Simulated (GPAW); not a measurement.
Pb:

```
CELL_PARAMETERS angstrom
0.00000 2.47502 2.47502
2.47502 0.00000 2.47502
2.47502 2.47502 0.00000
ATOMIC_POSITIONS crystal
Pb 0.00000 0.00000 0.00000
```

- Program: GPAW 26.7.0
- Task: relaxation of cell and atoms
- Functional: PW91
- Potentials or basis: PAW data sets generated in the run's folder for this functional
- Cutoff: 600 eV
- Basis: pw
- k mesh: 9 × 9 × 9
- Occupations: fermi-dirac, width 0.05 eV
- Spin: no spin polarisation

At the start: pressure 1.9 GPa; volume 30.32 Å³/atom.

Q: How do energy, volume and symmetry change on relaxing?

A: Over 3 steps the energy falls by 7.2 meV/atom and the volume is 31.55 Å³/atom (+4.0 %); space group Fm-3m (No. 225, to 0.05 Å).

The path:
```
step  energy change (eV)  largest force (eV/Å)  pressure (GPa)  volume (Å³)
   1              0.0000                0.0000            1.90        30.32
   2             -0.0044                0.0000            1.14        30.79
   3             -0.0072                0.0000            0.07        31.55
```

Final structure:
```cif
data_structure
_symmetry_space_group_name_H-M 'P 1'
_symmetry_Int_Tables_number 1
_cell_length_a 3.5468
_cell_length_b 3.5468
_cell_length_c 3.5468
_cell_angle_alpha 60.000
_cell_angle_beta 60.000
_cell_angle_gamma 60.000
_cell_volume 31.55
loop_
_atom_site_label
_atom_site_type_symbol
_atom_site_fract_x
_atom_site_fract_y
_atom_site_fract_z
_atom_site_occupancy
Pb1 Pb 0.00000 0.00000 0.00000 1
```

The cell as given is a measured one (30.32 Å³/atom); PW91 puts the equilibrium volume +4.0 % from it, thermal expansion not counted.

Caveat: the real-space grid changes only in steps as the cell moves.

Time and hardware: the PW91 cell relaxation behind this took 23 s of wall time on one thread of Arm Neoverse V2. The host was shared, so the time is rough.
